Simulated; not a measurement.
Space group R-3m:H (No. 166). a = 3.665 Å, b = 3.665 Å, c = 19.183 Å, α = 90.00°, β = 90.00°, γ = 120.00°
```csv
atom,site,symmetry,x,y,z
Ni,3a,-3m,0.0000,0.0000,0.0000
Br,6c,3m,0.3333,0.6667,0.9261
```

Equation of state of this NiBr$_{2}$ structure (not necessarily the ground state), with shape and atoms relaxed at each volume where symmetry leaves them free. Method: DFT r2SCAN, scalar-relativistic, plane waves, PAW.

Settings: cutoff 500 eV, Γ-centred mesh 9×9×9 on the computed 3-atom cell, Gaussian smearing of 0.02 eV; collinear spin.

```csv
V (Å³/atom),E − E(largest V) (meV/atom),P (GPa),gap on mesh (eV)
23.312,2.84,1.17,1.67
24.056,-0.85,0.49,1.71
24.800,-1.92,0.01,1.75
25.544,-1.38,-0.25,1.77
26.288,0.00,-0.36,1.78
```

Q: Fit a third-order Birch–Murnaghan equation to E(V).

A: V0 = 24.86 Å³/atom, B0 = 11 GPa, B0' = 17.8. B0' is unusual or poorly fixed by this range.

The state reached may not be the lowest one. The cell holds one magnetic atom, so it can only be ferromagnetic; an antiferromagnetic order may lie lower. The cell holds layers, and where no dispersion correction was added their binding is poorly described.

Cost: 5 runs of about 21 core-minutes in all, on Arm Neoverse V1 (shared hosts).